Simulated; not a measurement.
What does this script print? It uses the program's Python interface.

Script `knbo3_fdcheck.py`:
```python
# -*- coding: utf-8 -*-
"""Forces and pressure of KNbO3 against finite differences of the energy, distorted."""

import warnings

import dft as az
import numpy as np

vectors0 = np.array([
    [4.02918, 0.0, 0.0],
    [0.0, 4.02918, 0.0],
    [0.0, 0.0, 4.02918],
])
sites = [
    ("K", (0.05193, 0.0044, 0.00026)),
    ("Nb", (0.4793, 0.49061, 0.55689)),
    ("O", (0.03355, 0.51263, 0.4873)),
    ("O", (0.48631, 0.97422, 0.53999)),
    ("O", (0.51539, 0.50587, 0.95065)),
]


def crystal_on(cell):
    crystal = az.Crystal(lattice=az.Lattice.of(cell))
    for symbol, position in sites:
        crystal = crystal.atom(symbol, position)
    return crystal


def main():
    warnings.simplefilter("ignore", az.DeckWarning)

    def solve(crystal):
        return (
            crystal.calculation()
            .functional("pbe")
            .occupations("fixed")
            .basis(540, xc_grid=2)
            .kpoints(4, 4, 4)
            .scf(tolerance=1e-09)
            .forces()
            .stress()
            .run(threads=1)
        ).report


    centre = solve(crystal_on(vectors0))
    start = crystal_on(vectors0)
    # central difference: F = -(E(+h) - E(-h)) / 2h
    print(f"force on atom 1 along y: analytic {centre['forces_ev_ang'][1][1]:.4f} eV/A")
    for h in (0.004, 0.016):
        shift = np.eye(3)[1] * h @ np.linalg.inv(vectors0)
        plus, minus = (solve(start.move(1, to=np.array(sites[1][1]) + sign * shift))["lagrangian_ev"] for sign in (1, -1))
        print(f"  step {h} A: numerical {-(plus - minus) / (2 * h):.4f} eV/A")
    # P = -dF/dV; the difference feels the change of the plane-wave count with the cell
    volume = abs(np.linalg.det(vectors0))
    larger, smaller = (solve(crystal_on(vectors0 * (1 + sign * 0.005) ** (1 / 3)))["lagrangian_ev"] for sign in (1, -1))
    numerical = -(larger - smaller) / (0.01 * volume) * 160.21766
    print(f"pressure: analytic {np.trace(centre['stress_gpa']) / 3:.3f}, numerical {numerical:.3f} GPa")


if __name__ == "__main__":
    main()
```

```console
$ python knbo3_fdcheck.py
force on atom 1 along y: analytic -0.5813 eV/A
  step 0.004 A: numerical -0.5814 eV/A
  step 0.016 A: numerical -0.5829 eV/A
pressure: analytic 24.991, numerical 24.993 GPa
```

Caveats:
- Spin is left out of this run.
- The program warned that this SCF threshold is loose for forces or stresses.
- This is a high-temperature or high-pressure form, not the ambient phase.
- Pressure is positive in compression.
- The cell is a database structure, distorted on purpose.
- The central difference errs as the square of the step, so the shorter step is the fairer test; what remains comes from the finite grid and the SCF threshold.
- The script silences the warnings on its input, which a real study should read.
- It ran for 51 s on 1 thread of Intel(R) Xeon(R) Processor @ 2.30GHz, with other jobs on the host, peak memory 0.54 GiB.
